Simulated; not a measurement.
AlAu:

```
Au Al
1.0
     3.22394    0.00000    0.00000
     0.00000    3.22394    0.00000
     0.00000    0.00000    3.22394
Au Al
1 1
Direct
  0.50000 0.50000 0.50000
  0.00000 0.00000 0.00000
```

The cell comes from a database or a generator and needn't be the stable form of this composition.

```yaml
Program: an electronic-structure code
Task: relaxation of cell and atoms
Functional: HSE03
Potentials_or_basis: built-in PAW
Cutoff: "420 eV (not typed: the program's choice for these potentials)"
k_mesh: 4 × 4 × 4
Occupations: fermi-dirac, width 0.05 eV
Spin: no spin polarisation
```

At the start: volume 16.75 Å³/atom.

How do energy, volume and symmetry change on relaxing?

It ends after 5 steps and the volume is 16.03 Å³/atom (-4.3 %); space group Pm-3m (No. 221, to 0.05 Å).

The path:
| step | energy change (eV) | largest force (eV/Å) | volume (Å³) |
| --- | --- | --- | --- |
| 1 | 0.0000 | 0.0000 | 33.51 |
| 2 | -0.0274 | 0.0000 | 32.20 |
| 3 | -0.0278 | 0.0000 | 32.05 |
| 4 | -0.0278 | 0.0000 | 32.07 |
| 5 | -0.0269 | 0.0000 | 32.07 |

Final structure:
```
Au Al
1.0
     3.17701    0.00000    0.00000
     0.00000    3.17701    0.00000
     0.00000    0.00000    3.17701
Au Al
1 1
Direct
  0.50000 0.50000 0.50000
  0.00000 0.00000 0.00000
```

Caveat: the k mesh is coarse (spacing up to 0.49 Å⁻¹), so the values aren't converged, least of all with exact exchange; the plane-wave basis is chosen anew once the cell has moved, so the energies of steps on either side of that aren't comparable; the PAW data sets come from PBE, with cores solved anew for the run's functional, which leaves a small shift of forces and pressure.

A run of the HSE03 cell relaxation behind this (2 atoms in its input) took 80 s (wall time) on 2 threads of AMD EPYC 7571, with a peak memory of 0.69 GiB. Launch command: `dft run input.yaml --threads 2 --pin off --max-ram 5632MiB --backend cpu --events-out ev --progress --plain --runs-dir out`. The host was shared with other jobs. The program was a development build.
